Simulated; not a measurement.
**GaBH6 — 11B NMR of the central transition**

Cell: a computed structure from the Materials Project (it need not be an observed phase).

Space group C2/c (No. 15); a = 13.7727, b = 9.1398, c = 10.1985 Å, β = 126.61°.

```
site  Wyckoff  site symmetry       x       y       z
 Ga1       4e              2  0.5000  0.1783  0.2500
 Ga3       8f              1  0.1898  0.8903  0.7897
  B7       4e              2  0.5000  0.3369  0.7500
  B9       8f              1  0.3477  0.0635  0.9879
 H13       8f              1  0.0840  0.9231  0.8438
 H17       8f              1  0.5115  0.2631  0.6618
 H21       8f              1  0.4241  0.0116  0.1269
 H25       8f              1  0.1403  0.0204  0.1351
 H29       8f              1  0.2564  0.2526  0.3706
 H33       8f              1  0.5805  0.7624  0.7051
 H37       8f              1  0.3404  0.8047  0.4780
 H41       8f              1  0.3716  0.9884  0.4017
 H45       8f              1  0.2518  0.9774  0.4633
```

One atom of each set is listed; the run and its k-mesh use a cell of 48 atoms with edges of 8.26, 8.26, 10.20 Å.

Computed with an electronic-structure code: DFT, r2SCAN, plane waves and PAW, scalar-relativistic, 500 eV cutoff, Γ-centred 4×4×4 k-points, Fermi–Dirac smearing 0.02 eV.

11B has I = 3/2 and Q = 40.59 mb (Pyykkö 2018); at 11.7 T its Larmor frequency is ν₀ = 159.9 MHz. Only the quadrupole interaction is simulated: positions count from each site's isotropic chemical shift, and J coupling is left out, as are shift anisotropy and dipolar coupling, which fast spinning averages.

Task: What does the 11B spectrum (fast magic-angle spinning) show for each site?

Result: 

| site | first shell | C_Q (MHz) | η | P_Q (MHz) | δ_QIS (ppm) | breadth (kHz) |
| --- | --- | --- | --- | --- | --- | --- |
| B7 | 4 H at 1.21–1.25 Å | 1.13 | 0.77 | 1.23 | -1.49 | 0.543 |
| B9 | 4 H at 1.21–1.25 Å | 1.14 | 0.76 | 1.25 | -1.52 | 0.556 |

δ_QIS = −(ν_Q²/30ν₀²)[I(I+1) − 3/4](1 + η²/3) × 10⁶ ppm with ν_Q = 3|C_Q|/[2I(2I−1)]; it falls as 1/B₀² in ppm, and the breadth as 1/B₀ in kHz.

The run took 4 min of wall time (4 min of CPU time) and 2.4 GiB at its peak, on 1 thread of Arm Neoverse V2 (aarch64; 8 cores open to the job, memory cap 2.5 GiB, no GPU), a shared host with a load of 0.2 a core.
